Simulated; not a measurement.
A Co₃W cell: a crystal with Co and W atoms exchanged, relaxed.

```yaml
crystal:
  lattice:
    - [2.57197, 4.46455, -4.17202]
    - [2.58906, -4.45370, -4.14965]
    - [-5.12886, 0.02023, -4.14077]
  atoms:
    - { symbol: Co, position: [0.08565, 0.41112, 0.24962] }
    - { symbol: Co, position: [0.74825, 0.08346, 0.91783] }
    - { symbol: Co, position: [0.41926, 0.75558, 0.58810] }
    - { symbol: Co, position: [0.75106, 0.92018, 0.59210] }
    - { symbol: Co, position: [0.41050, 0.58035, 0.24513] }
    - { symbol: Co, position: [0.08651, 0.24626, 0.92753] }
    - { symbol: W, position: [0.75196, 0.57655, 0.41850] }
    - { symbol: Co, position: [0.42019, 0.24765, 0.07935] }
    - { symbol: Co, position: [0.08309, 0.91544, 0.75567] }
    - { symbol: W, position: [0.57198, 0.24760, 0.41613] }
    - { symbol: Co, position: [0.24176, 0.92537, 0.07868] }
    - { symbol: Co, position: [0.91334, 0.58682, 0.75406] }
    - { symbol: Co, position: [0.91795, 0.75238, 0.07855] }
    - { symbol: Co, position: [0.58070, 0.41281, 0.76317] }
    - { symbol: Co, position: [0.24715, 0.08598, 0.41350] }
    - { symbol: Co, position: [0.91552, 0.08523, 0.24139] }
    - { symbol: Co, position: [0.58935, 0.74850, 0.90581] }
    - { symbol: Co, position: [0.25362, 0.42135, 0.58411] }
    - { symbol: W, position: [0.93660, 0.24397, 0.59663] }
    - { symbol: W, position: [0.57303, 0.90654, 0.23168] }
    - { symbol: W, position: [0.24885, 0.58288, 0.91712] }
    - { symbol: Co, position: [0.75658, 0.41511, 0.07663] }
    - { symbol: Co, position: [0.41421, 0.07839, 0.75583] }
    - { symbol: W, position: [0.09416, 0.75910, 0.41736] }
```

All numbers below come from DFT PBE, scalar-relativistic, plane waves, PAW.

Plane waves to 420 eV, a k mesh through Γ of 3×4×4 on the computed 24-atom cell and Gaussian smearing (0.10 eV); collinear spin from starting moments 0.76 1.3 1.01 0.52 0.16 0.95 0 1.01 0.92 0 0.85 0.56 0.73 1 0.7 0.76 1.06 0.6 -0.13 -0.13 -0.2 1.4 1.78 -0.16 μB.

Q: Describe its local order.

A: Counting as bonded all pairs within 1.3 times the summed covalent radii:

```csv
atom → neighbour,mean count,mean length (Å),spread (Å)
Co → Co,8.67,2.55,0.05
Co → W,4.50,2.84,0.46
W → Co,13.50,2.84,0.46
W → W,4.67,3.27,0.55
```

Angles between all pairs of such bonds at an atom (mean ± spread): 96 ± 35° at Co, 94 ± 36° at W.

Q: Does it have a gap?

A: It has no gap on the mesh. One magnetic start was tried.

The final mesh leaves forces up to 0.20 eV/Å and stresses up to 0.3 GPa: the relaxation ran on a coarser mesh, so the cell's shape, its bonds and its energy belong partly to that mesh.

The k mesh is coarse. Spin-orbit coupling is left out, which matters for the bands of heavy elements.

Cost: 2 runs of about 54 core-minutes in all (earlier runs that led there not counted), on Arm Neoverse V2 (shared hosts).